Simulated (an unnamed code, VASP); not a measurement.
## GeSe: VASP beside the unnamed code

```
Ge Se
1.0
     0.00000    2.80845    2.79441
     2.80845    0.00000    2.79441
     2.80845    2.80845    0.00000
Ge Se
1 1
Direct
  0.00000 0.00000 0.00000
  0.50000 0.50000 0.50000
```

Change from the starting cell: strain -0.0050 x Voigt [0, 0, 1, 0, 0, 0], atoms carried along.

Alike in both runs: task single point; functional PBEsol; k mesh 10 × 10 × 10; occupations gaussian, width 0.03 eV; no spin polarisation.

```csv
,VASP,unnamed code
version,VASP 6.6.1,unnamed code
potentials or method,"VASP PAW PBE potentials, release 64 (Ge_d, Se)","scalar-relativistic, plane waves, PAW"
plane-wave cutoff (eV),520,420
valence electrons in the cell,20,30
```

|  | VASP | unnamed code | unnamed code less VASP |
| --- | --- | --- | --- |
| gap on the k mesh at the Fermi level (eV) | 0.22 | 0.22 | -0.003 |
| least direct gap on the mesh (eV) | 0.22 | 0.22 | -0.003 |
| pressure (GPa) | -1.4 | -1.6 | -0.16 |
| largest component of the traceless stress (GPa) | 0.55 | 0.54 | -0.003 |

The two sets of potentials don't hold the same shells in valence.

Caveats: the PAW data sets were made with another functional, which shifts forces and pressure a little (VASP). A k mesh can miss the band edges.

How long it took:

- unnamed code: 4.8 s of wall time on 1 thread (processor not recorded), started by `dft run input.yaml --threads 1 --pin off --max-ram 1228MiB --backend cpu --events-out ev --progress --plain --runs-dir out`.

Each run was timed once on a shared host, so it is rough. A time includes anything else that the run computed. The unnamed code was a development build. These times show the scale of the cost.
